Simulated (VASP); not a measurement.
# Sc4C3: single point with PBE

Sc4C3:

```xyz
14
Lattice="-3.6072 3.6072 3.6072 3.6072 -3.6072 3.6072 3.6072 3.6072 -3.6072" Properties=species:S:1:pos:R:3 pbc="T T T"
Sc    1.4470   -1.4470    2.1602
Sc    0.3566    3.9638   -0.3566
Sc    1.4470    1.4470    1.4470
Sc    2.1602    1.4470   -1.4470
Sc    3.2506    3.2506    3.2506
Sc    3.9638   -0.3566    0.3566
Sc   -0.3566    0.3566    3.9638
Sc   -1.4470    2.1602    1.4470
C    -1.8036    2.7054    3.6072
C     3.6072   -1.8036    2.7054
C     3.6072    1.8036    0.9018
C     2.7054    3.6072   -1.8036
C     0.9018    3.6072    1.8036
C     1.8036    0.9018    3.6072
```

The cell comes from a database or a generator and needn't be the stable form of this composition.

```yaml
Program: VASP 6.6.1
Task: single point
Functional: PBE
Potentials_or_basis: VASP PAW PBE potentials, release 64 (Sc_sv, C)
Cutoff: 520 eV
k_mesh: 4 × 4 × 4
Occupations: gaussian, width 0.1 eV
Spin: no spin polarisation
Dipole_correction: no
Further_INCAR_settings: ALGO = Fast; EDIFF = 1e-06; NBANDS = 69
```

| Item | Value |
| --- | --- |
| Pressure | 0.6 GPa |
| Band gap on the k mesh | 0.32 eV, direct |

Levels at points of the mesh, in eV from the valence-band top:
```
           k point  band 53  band 54  band 55  band 56  band 57  band 58  band 59  band 60
(0.00, 0.00, 0.00)    -1.79     0.00     0.00     0.00     0.32     0.32     1.02     1.09
(0.50, 0.00, 0.00)    -1.42    -1.42    -1.27    -1.27     0.76     0.76     0.90     0.90
(0.50, 0.50, 0.50)    -1.34    -1.34    -1.34    -1.34     0.60     0.60     0.60     0.60
```

Wall time 3.7 min on 1 thread of AMD EPYC 7R13 Processor (Zen 3) (shared host), peak memory 0.33 GiB.

A k mesh can miss the band edges.
